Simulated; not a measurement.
MoS2: the effect of functional

Crystal: MoS2.

```
Mo S
1.0
     3.16900    0.00000    0.00000
    -1.58450    2.74443    0.00000
     0.00000    0.00000   12.32400
Mo S
2 4
Cartesian
  1.5845 0.9148 9.2430
  0.0000 1.8296 3.0810
  1.5845 0.9148 4.6461
  0.0000 1.8296 10.8081
  1.5845 0.9148 1.5159
  0.0000 1.8296 7.6779
```

Alike in all runs:

```yaml
Program: an electronic-structure code
Task: band structure
Potentials_or_basis: all-electron LAPW, scalar-relativistic
Cutoff: 241 eV
Basis_error_allowed: 0.002 eV/atom
k_mesh: 10 × 10 × 3
Occupations: fermi-dirac, width 0.05 eV
Spin: no spin polarisation
```

**Question.** One run gave: gap on the mesh 0.88 eV; pressure -2.9 GPa; largest force 0.31 eV/Å. Which functional did it use?
A. PBEsol
B. PBE
C. LDA
D. r2SCAN

**Answer.** A.

```csv
functional,gap on the mesh (eV),pressure (GPa),largest force (eV/Å)
PBEsol,0.88,-2.9,0.31
LDA,0.85,-5.6,0.48
r2SCAN,1.03,0.8,0.24
PBE,0.93,2.0,0.06
```

Caveats: this functional lacks dispersion, which binds the layers, so the pressure and a relaxed spacing across them are unreliable (some runs).

A k mesh can miss the band edges.

Not every run made on this cell is shown here.

Wall time of the runs with 6 atoms in the input: PBE band structure, 18 s; PBEsol band structure, 22 s; LDA band structure, 22 s; r2SCAN band structure, 24 s. They ran on 4 threads of Intel Xeon Platinum 8259CL (Skylake/Cascade Lake). The times give a sense of scale, and aren't a controlled comparison. The hosts were shared, so the times are rough. The program was a development build.
